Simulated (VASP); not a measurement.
# NaH (Fm-3m) in VASP: a series of runs

Aim: see how the results for NaH move with the level of theory and the settings. Levels: revTPSS+D3, PBE+dDsC, PW91, PBE. Tasks: single point, relaxation of cell and atoms, electron localisation function.

Everything below comes from runs of VASP 6.6.1. Logs are shortened: lines on timing, memory, paths and dates and some standing lists are left out, and cuts for length are marked.

## 1. The structure

The structure is cubic, space group Fm-3m (No. 225). Conventional cell: a = 4.880 Å, b = 4.880 Å, c = 4.880 Å, α = 90.00°, β = 90.00°, γ = 90.00°. Around Na (site symmetry m-3m) lie 6 H at 2.44 Å. Around H (site symmetry m-3m) lie 6 Na at 2.44 Å.

## 2. Single point, revTPSS+D3

Contents of INCAR:

```
PREC = Accurate ; ENCUT = 520
EDIFF = 1E-7 ; ISMEAR = 0
SIGMA = 0.05 ; LREAL = F
LASPH = T ; NELM = 100
ALGO = Normal ; ISIF = 2
LWAVE = F ; LCHARG = T
METAGGA = RTPSS ; LMIXTAU = T
IVDW = 11 ; VDW_S6 = 1.0
VDW_S8 = 1.3666 ; VDW_SR = 1.3491
VDW_SR8 = 1.0 ; LELF = T
LVHAR = T ; NBANDS = 28
MAXMIX = 40
```

Contents of KPOINTS:

```
regular mesh
0
Gamma
  9 9 9
```

Contents of POSCAR:

```
NaH
3.4507
    0.000000000000      0.707102906657      0.707102906657
    0.707102906657      0.000000000000      0.707102906657
    0.707102906657      0.707102906657      0.000000000000
Na H
1 1
Direct
    0.0000000000      0.0000000000      0.0000000000
    0.5000000000      0.5000000000      0.5000000000
```

Potentials or basis: VASP PAW PBE potentials, release 64 (Na_pv, H).

Launch:

```
$ cat potpaw_PBE.64/Na_pv/POTCAR potpaw_PBE.64/H/POTCAR > POTCAR
$ mpirun -np 1 vasp_std > vasp.out
```

OUTCAR:

```text
PREC = Accurate
   ENCUT = 520
   EDIFF = 1E-7
   ISMEAR = 0
   LREAL = F
   LASPH = T
   NELM = 100
   ISIF = 2
   METAGGA = RTPSS
   IVDW = 11
 IVDW          = 11

 ion  position               nearest neighbor table
   1  0.000  0.000  0.000-
   2  0.500  0.500  0.500-

  LATTYP: Found a face centered cubic cell.
 ALAT       =     4.8800000000

  Lattice vectors:

 A1 = (   0.0000000000,   2.4400000000,   2.4400000000)
 A2 = (   2.4400000000,   0.0000000000,   2.4400000000)
 A3 = (   2.4400000000,   2.4400000000,   0.0000000000)

Analysis of symmetry for initial positions (statically):
=====================================================================
 Subroutine PRICEL returns:
 Original cell was already a primitive cell.

 Routine SETGRP: Setting up the symmetry group for a
 face centered cubic supercell.

 Subroutine GETGRP returns: Found 48 space group operations
 (whereof 48 operations were pure point group operations)
 out of a pool of 48 trial point group operations.

The static configuration has the point symmetry O_h .

Analysis of symmetry for dynamics (positions and initial velocities):
=====================================================================
 Subroutine PRICEL returns:
 Original cell was already a primitive cell.

 Routine SETGRP: Setting up the symmetry group for a
 face centered cubic supercell.

 Subroutine GETGRP returns: Found 48 space group operations
 (whereof 48 operations were pure point group operations)
 out of a pool of 48 trial point group operations.

The dynamic configuration has the point symmetry O_h .

 Subroutine INISYM returns: Found 48 space group operations
 (whereof 48 operations are pure point group operations),
 and found     1 'primitive' translations

----------------------------------------------------------------------------------------

                                     Primitive cell

  volume of cell :      29.0536

  direct lattice vectors                    reciprocal lattice vectors
     0.000000000  2.440000000  2.440000000    -0.204918033  0.204918033  0.204918033
     2.440000000  0.000000000  2.440000000     0.204918033 -0.204918033  0.204918033
     2.440000000  2.440000000  0.000000000     0.204918033  0.204918033 -0.204918033

  length of vectors
     3.450681092  3.450681092  3.450681092     0.354928444  0.354928444  0.354928444

  position of ions in fractional coordinates (direct lattice)
     0.000000000  0.000000000  0.000000000
     0.500000000  0.500000000  0.500000000

  ion indices of the primitive-cell ions
   primitive index   ion index
                 1           1
                 2           2

----------------------------------------------------------------------------------------

 KPOINTS: regular mesh

Automatic generation of k-mesh.
 Grid dimensions read from file:
 generate k-points for:    9    9    9

 Generating k-lattice:

  Cartesian coordinates                     Fractional coordinates (reciprocal lattice)
    -0.022768670  0.022768670  0.022768670     0.111111111  0.000000000  0.000000000
     0.022768670 -0.022768670  0.022768670     0.000000000  0.111111111  0.000000000
     0.022768670  0.022768670 -0.022768670     0.000000000  0.000000000  0.111111111

  Length of vectors
     0.039436494  0.039436494  0.039436494

  Shift w.r.t. Gamma in fractional coordinates (k-lattice)
     0.000000000  0.000000000  0.000000000

 Subroutine IBZKPT returns following result:
 ===========================================

 Found     35 irreducible k-points:

 Following reciprocal coordinates:
            Coordinates               Weight
  0.000000  0.000000  0.000000      1.000000
  0.111111  0.000000  0.000000      8.000000
  0.222222  0.000000  0.000000      8.000000
  0.333333  0.000000  0.000000      8.000000
  0.444444  0.000000  0.000000      8.000000
  0.111111  0.111111  0.000000      6.000000
[... 16 lines left out ...]
 -0.333333  0.333333  0.000000     12.000000
  0.444444  0.444444  0.000000      6.000000
 [... further k-points ...]
   k-points           NKPTS =     35   k-points in BZ     NKDIM =     35   number of bands    NBANDS=     28
   number of dos      NEDOS =    301   number of ions     NIONS =      2
   total plane-waves  NPLWV =  21952
   dimension x,y,z NGX =    28 NGY =   28 NGZ =   28
   dimension x,y,z NGXF=    56 NGYF=   56 NGZF=   56
   ions per type =               1   1
   NGX,Y,Z   is equivalent  to a cutoff of  13.49, 13.49, 13.49 a.u.
   NGXF,Y,Z  is equivalent  to a cutoff of  26.98, 26.98, 26.98 a.u.
 SYSTEM =  unknown system
   PREC   = accura    normal or accurate (medium, high low for compatibility)
   ISTART =      0    job   : 0-new  1-cont  2-samecut
   ICHARG =      2    charge: 1-file 2-atom 10-const
   ISPIN  =      1    spin polarized calculation?
   LNONCOLLINEAR =      F non collinear calculations
   LSORBIT =      F    spin-orbit coupling
   LASPH  =      T    aspherical Exc in radial PAW
   ENCUT  =  520.0 eV  38.22 Ry    6.18 a.u.   6.42  6.42  6.42*2*pi/ulx,y,z
   NELM   =    100;   NELMIN=  2; NELMDL= -5     # of ELM steps
   EDIFF  = 0.1E-06   stopping-criterion for ELM
   LREAL  =      F    real-space projection
   EDIFFG = 0.1E-05   stopping-criterion for IOM
   NSW    =      0    number of steps for IOM
   IBRION =     -1    ionic relax: 0-MD 1-quasi-New 2-CG
   NFREE  =      0    steps in history (QN), initial steepest desc. (CG)
   ISIF   =      2    stress and relaxation
   ISYM   =      2    0-nonsym 1-usesym 2-fastsym
   POTIM  = 0.5000    time-step for ionic-motion
   TEBEG  =    0.0;   TEEND  =   0.0 temperature during run
   PSTRESS=    0.0 pullay stress
   NELECT =       8.0000    total number of electrons
   NUPDOWN=      -1.0000    fix difference up-down
   EMIN   =  10.00;   EMAX   =-10.00  energy-range for DOS
   EFERMI =   0.00;   METHOD = LEGACY
   ISMEAR =     0;   SIGMA  =   0.05  broadening in eV -4-tet -1-fermi 0-gaus
   EFERMI_NEDOS =   21; number of points for ismear=-14 and -15
   IALGO  =     38    algorithm
   IMIX   =      4    mixing-type and parameters
     AMIX     =   0.40;   BMIX     =  1.00
     AMIX_MAG =   1.60;   BMIX_MAG =  1.00
  volume/ion in A,a.u.               =      14.53        98.03
  Fermi-wavevector in a.u.,A,eV,Ry     =   1.065054  2.012660 15.433636  1.134340
  Thomas-Fermi vector in A             =   2.200593
   LORBIT       =      0    0 simple, 1 ext, 2 COOP (PROOUT), +10 PAW based schemes
   METAGGA = RTPSS    functional components
   LHFCALC =     F    Hartree Fock is set to
   AEXX    =    0.0000 exact exchange contribution
   IVDW    =    11    specifies the selected vdW correction
   LEPSILON=     F    determine dielectric tensor
   LRPA    =     F    only Hartree local field effects (RPA)
 non-spin polarized calculation
 Gauss-broadening in eV      SIGMA  =   0.05
  energy-cutoff  :      520.00
  volume of cell :       29.05
 maximum number of plane-waves:       797
 NGX is ok and might be reduce to    28
   NGX = 13   NGY = 13   NGZ = 13

 number of electron       8.0000008 magnetization

 Free energy of the ion-electron system (eV)
  ---------------------------------------------------
  ext. energy  EPLUGINS =         0.00000000
  ---------------------------------------------------
  free energy    TOTEN  =        -6.99140669 eV

  energy without entropy =       -6.99140669  energy(sigma->0) =       -6.99140669

 E-fermi :  -1.4203     XC(G=0):  -8.0068

 val. band max:       -1.7129344220   @ k =  -0.3333   0.4444   0.1111
 cond. band min:       2.8508428357   @ k =  -0.4444   0.1111   0.0000
 fundamental gap:      4.5637772577
 Fermi energy:        -1.4203117929

 k-point     1 :       0.0000    0.0000    0.0000
  band No.  band energies     occupation
      1     -23.6014      2.00000
      2     -23.6013      2.00000
      3     -23.6013      2.00000
      4      -5.1371      2.00000
      5       9.3350      0.00000
      6      14.4626      0.00000
[... 8 lines left out ...]
     15      22.8598      0.00000
     16      22.8599      0.00000

 k-point     2 :       0.1111    0.0000    0.0000
  band No.  band energies     occupation
      1     -23.6115      2.00000
      2     -23.6026      2.00000
      3     -23.6026      2.00000
      4      -4.9281      2.00000
      5       8.6090      0.00000
      6      12.0596      0.00000
[... 8 lines left out ...]
     15      22.3876      0.00000
     16      24.3898      0.00000

 k-point     3 :       0.2222    0.0000    0.0000
  band No.  band energies     occupation
      1     -23.6368      2.00000
      2     -23.6055      2.00000
      3     -23.6055      2.00000
      4      -4.3283      2.00000
      5       6.6223      0.00000
      6      10.5379      0.00000
[... 8 lines left out ...]
     15      23.5820      0.00000
     16      27.2538      0.00000

 k-point     4 :       0.3333    0.0000    0.0000
  band No.  band energies     occupation
      1     -23.6652      2.00000
      2     -23.6088      2.00000
      3     -23.6088      2.00000
      4      -3.4466      2.00000
      5       4.4017      0.00000
      6       9.8664      0.00000
[... 8 lines left out ...]
     15      28.5522      0.00000
     16      30.0658      0.00000

 k-point     5 :       0.4444    0.0000    0.0000
  band No.  band energies     occupation
      1     -23.6836      2.00000
      2     -23.6110      2.00000
      3     -23.6110      2.00000
      4      -2.6255      2.00000
      5       2.8520      0.00000
      6       9.5919      0.00000
[... 8 lines left out ...]
     15      28.0115      0.00000
     16      28.0115      0.00000

 k-point     6 :       0.1111    0.1111    0.0000
  band No.  band energies     occupation
      1     -23.6112      2.00000
      2     -23.6047      2.00000
      3     -23.6047      2.00000
      4      -4.8598      2.00000
      5       8.4969      0.00000
      6      12.5086      0.00000
[... 8 lines left out ...]
     15      23.0665      0.00000
     16      23.0666      0.00000

 k-point     7 :       0.2222    0.1111    0.0000
  band No.  band energies     occupation
      1     -23.6298      2.00000
      2     -23.6084      2.00000
      3     -23.6071      2.00000
      4      -4.3935      2.00000
      5       7.1846      0.00000
      6      10.3056      0.00000
[... 8 lines left out ...]
     15      22.8216      0.00000
     16      24.8357      0.00000

 k-point     8 :       0.3333    0.1111    0.0000
  band No.  band energies     occupation
      1     -23.6559      2.00000
      2     -23.6119      2.00000
      3     -23.6109      2.00000
      4      -3.6050      2.00000
      5       5.1699      0.00000
      6       9.0988      0.00000
[... 8 lines left out ...]
     15      26.9163      0.00000
     16      27.7855      0.00000

 k-point     9 :       0.4444    0.1111    0.0000
  band No.  band energies     occupation
      1     -23.6764      2.00000
      2     -23.6153      2.00000
      3     -23.6136      2.00000
      4      -2.7285      2.00000
      5       3.4144      0.00000
      6       8.5152      0.00000
[... 8 lines left out ...]
     15      27.7708      0.00000
     16      28.6895      0.00000
[... 172 lines left out ...]
 k-point    19 :      -0.2222    0.2222    0.0000
  band No.  band energies     occupation
      1     -23.6577      2.00000
      2     -23.6278      2.00000
      3     -23.6090      2.00000
      4      -3.1732      2.00000
      5       5.0968      0.00000
      6       6.9015      0.00000
[... 8 lines left out ...]
     15      27.4258      0.00000
     16      28.2425      0.00000

 k-point    20 :       0.3333    0.3333    0.0000
  band No.  band energies     occupation
      1     -23.6592      2.00000
      2     -23.6227      2.00000
      3     -23.6227      2.00000
      4      -2.9700      2.00000
      5       4.9337      0.00000
      6       9.4071      0.00000
[... 8 lines left out ...]
     15      25.0931      0.00000
     16      26.4139      0.00000

 k-point    21 :       0.4444    0.3333    0.0000
  band No.  band energies     occupation
      1     -23.6676      2.00000
      2     -23.6295      2.00000
      3     -23.6253      2.00000
      4      -2.3433      2.00000
      5       4.1769      0.00000
      6       7.5808      0.00000
[... 8 lines left out ...]
     15      27.6916      0.00000
     16      28.9401      0.00000

 k-point    22 :      -0.4444    0.3333    0.0000
  band No.  band energies     occupation
      1     -23.6666      2.00000
      2     -23.6419      2.00000
      3     -23.6241      2.00000
      4      -1.8653      2.00000
      5       3.9379      0.00000
      6       5.7920      0.00000
[... 8 lines left out ...]
     15      29.4060      0.00000
     16      30.7165      0.00000

 k-point    23 :      -0.3333    0.3333    0.0000
  band No.  band energies     occupation
      1     -23.6569      2.00000
      2     -23.6539      2.00000
      3     -23.6196      2.00000
      4      -1.9037      2.00000
      5       4.5355      0.00000
      6       4.6558      0.00000
[... 8 lines left out ...]
     15      28.3461      0.00000
     16      31.6554      0.00000

 k-point    24 :       0.4444    0.4444    0.0000
  band No.  band energies     occupation
      1     -23.6739      2.00000
      2     -23.6290      2.00000
      3     -23.6289      2.00000
      4      -1.9821      2.00000
      5       3.6212      0.00000
      6       8.7815      0.00000
[... 8 lines left out ...]
     15      28.2595      0.00000
     16      28.4045      0.00000

 [... further k-points ...]

 [bands above 16 left out]

------------------------ aborting loop because EDIFF is reached ----------------------------------------

 Edisp (eV)   -0.29434

 E8    (eV) :    -0.2194

  FORCE on cell =-STRESS in cart. coord.  units (eV):
  Direction    XX          YY          ZZ          XY          YZ          ZX
  --------------------------------------------------------------------------------------
  -------------------------------------------------------------------------------------
  Total      -0.41369    -0.41369    -0.41369     0.00000     0.00000     0.00000
  in kB     -22.81345   -22.81345   -22.81345     0.00000     0.00000     0.00000
  external pressure =      -22.81 kB  Pullay stress =        0.00 kB

 VOLUME and BASIS-vectors are now :
 -----------------------------------------------------------------------------
  energy-cutoff  :      520.00
  volume of cell :       29.05
      direct lattice vectors                 reciprocal lattice vectors
     0.000000000  2.440000000  2.440000000    -0.204918033  0.204918033  0.204918033
     2.440000000  0.000000000  2.440000000     0.204918033 -0.204918033  0.204918033
     2.440000000  2.440000000  0.000000000     0.204918033  0.204918033 -0.204918033

 POSITION                                       TOTAL-FORCE (eV/Angst)
 -----------------------------------------------------------------------------------
      0.00000      0.00000      0.00000        -0.000000     -0.000000      0.000000
      2.44000      2.44000      2.44000         0.000000      0.000000     -0.000000
 -----------------------------------------------------------------------------------
    total drift:                               -0.000000     -0.000000      0.000000

  FREE ENERGIE OF THE ION-ELECTRON SYSTEM (eV)
  ---------------------------------------------------
  free  energy   TOTEN  =        -7.2857451320 eV

  energy  without entropy=       -7.2857451320  energy(sigma->0) =       -7.28574513
```

It took 2.3 min on 1 thread of AMD EPYC 9R14 (Zen 4), shared host; peak memory 0.14 GiB.

Results:

```
Free energy                : -7.2857 eV
Pressure                   : -2.3 GPa
Band gap on the k mesh     : 4.56 eV, indirect (least direct gap 5.24 eV)
Dispersion energy per atom : -0.147 eV
```

Levels at points of the mesh, in eV from the valence-band top:
```tsv
k point	band 1	band 2	band 3	band 4	band 5	band 6	band 7	band 8	band 9
(0.00, 0.00, 0.00)	-21.89	-21.89	-21.89	-3.42	11.05	16.18	16.18	16.18	17.29
```

Caveat: the PAW data sets were made with another functional, which shifts forces and pressure a little; an odd mesh through Γ misses points on the zone boundary, where band edges often lie.

## 3. Relaxation of cell and atoms, PBE+dDsC (volume scaled by 0.8)

Contents of INCAR:

```
SYSTEM = NaH
PREC = Accurate
ENCUT = 480
EDIFF = 1E-7
ISMEAR = -1
SIGMA = 0.02
LREAL = .False.
LASPH = .True.
NELM = 100
ALGO = Fast
ISIF = 3
LWAVE = .False.
LCHARG = .False.
GGA = PE
IVDW = 4
IBRION = 2
NSW = 40
EDIFFG = -0.01
```

Contents of KPOINTS:

```
Automatic mesh
0
Gamma
  9 9 9
  0 0 0
```

Contents of POSCAR:

```
NaH
1.0
    0.0000000000      2.2650953508      2.2650953508
    2.2650953508      0.0000000000      2.2650953508
    2.2650953508      2.2650953508      0.0000000000
Na H
1 1
Direct
    0.0000000000      0.0000000000      0.0000000000
    0.5000000000      0.5000000000      0.5000000000
```

Potentials or basis: VASP PAW PBE potentials, release 64 (Na_pv, H_s).

Launch:

```
$ cat potpaw_PBE.64/Na_pv/POTCAR potpaw_PBE.64/H_s/POTCAR > POTCAR
$ mpirun -np 1 vasp_std > vasp.out
```

Wall time 20 s (1 thread of AMD EPYC 9R14 (Zen 4), shared host); peak memory 0.11 GiB.

It converged, with:

| Property | Result |
| --- | --- |
| Free energy | -5.3388 eV |
| Relaxed volume | 13.09 Å³/atom |
| Relaxed cell | a = 3.333 Å, b = 3.333 Å, c = 3.333 Å, α = 60.00°, β = 60.00°, γ = 60.00° |
| Space group after relaxing (to 0.05 Å) | Fm-3m (No. 225) |
| Energy gained by relaxing | 29.2 meV/atom |
| Ionic steps | 4 |
| Pressure after relaxing | 0.0 GPa |
| Band gap on the k mesh | 4.21 eV, indirect (least direct gap 4.94 eV) |
| Hirshfeld charges | Na +0.24; H -0.24 e |
| Dispersion energy per atom | -0.133 eV |

The path:
| step | energy change (eV) | largest force (eV/Å) | pressure (GPa) | volume (Å³) |
| --- | --- | --- | --- | --- |
| 1 | 0.0000 | 0.0000 | 4.29 | 23.24 |
| 2 | -0.0306 | 0.0000 | 2.48 | 24.31 |
| 3 | -0.0569 | 0.0000 | 0.22 | 25.99 |
| 4 | -0.0583 | 0.0000 | 0.01 | 26.18 |

Final structure:
```
CELL_PARAMETERS angstrom
0.00000 2.35675 2.35675
2.35675 0.00000 2.35675
2.35675 2.35675 0.00000
ATOMIC_POSITIONS crystal
Na 0.00000 0.00000 0.00000
H 0.50000 0.50000 0.50000
```

Levels at points of the mesh, in eV from the valence-band top:
| k point | band 1 | band 2 | band 3 | band 4 | band 5 | band 6 | band 7 | band 8 |
| --- | --- | --- | --- | --- | --- | --- | --- | --- |
| (0.00, 0.00, 0.00) | -21.90 | -21.90 | -21.90 | -3.76 | 11.16 | 16.24 | 16.24 | 16.24 |

Caveat: an odd mesh through Γ misses points on the zone boundary, where band edges often lie.

## 4. Electron localisation function, PW91 (volume scaled by 1.25)

Contents of INCAR:

```
PREC = Accurate
ENCUT = 500
EDIFF = 1E-6
ISMEAR = 0
SIGMA = 0.2
LREAL = False
LASPH = True
NELM = 80
ALGO = Normal
ISIF = 2
LWAVE = False
LCHARG = True
GGA = 91
LELF = True
AMIX = 0.05
```

Contents of KPOINTS:

```
regular mesh
0
Gamma
  9 9 9
```

Contents of POSCAR:

```
NaH
1.0
    0.0000000000      2.6284103218      2.6284103218
    2.6284103218      0.0000000000      2.6284103218
    2.6284103218      2.6284103218      0.0000000000
Na H
1 1
Direct
    0.0000000000      0.0000000000      0.0000000000
    0.5000000000      0.5000000000      0.5000000000
```

Potentials or basis: VASP PAW PBE potentials, release 64 (Na, H).

Launch:

```
$ cat potpaw_PBE.64/Na/POTCAR potpaw_PBE.64/H/POTCAR > POTCAR
$ mpirun -np 1 vasp_std > vasp.out
```

It took 5.2 s on 1 thread of AMD EPYC 9R14 (Zen 4), shared host; peak memory 0.11 GiB.

Results (log left out):

```
Free energy            : -5.0419 eV
Pressure               : -3.9 GPa
Band gap on the k mesh : 3.64 eV, indirect (least direct gap 4.25 eV)
```

Levels at points of the mesh, in eV from the valence-band top:
| k point | band 1 | band 2 | band 3 | band 4 |
| --- | --- | --- | --- | --- |
| (0.00, 0.00, 0.00) | -2.89 | 8.47 | 13.90 | 13.90 |

Caveat: the PAW data sets were made with another functional, which shifts forces and pressure a little; an odd mesh through Γ misses points on the zone boundary, where band edges often lie.

(Part 1 of 2 ends here.)
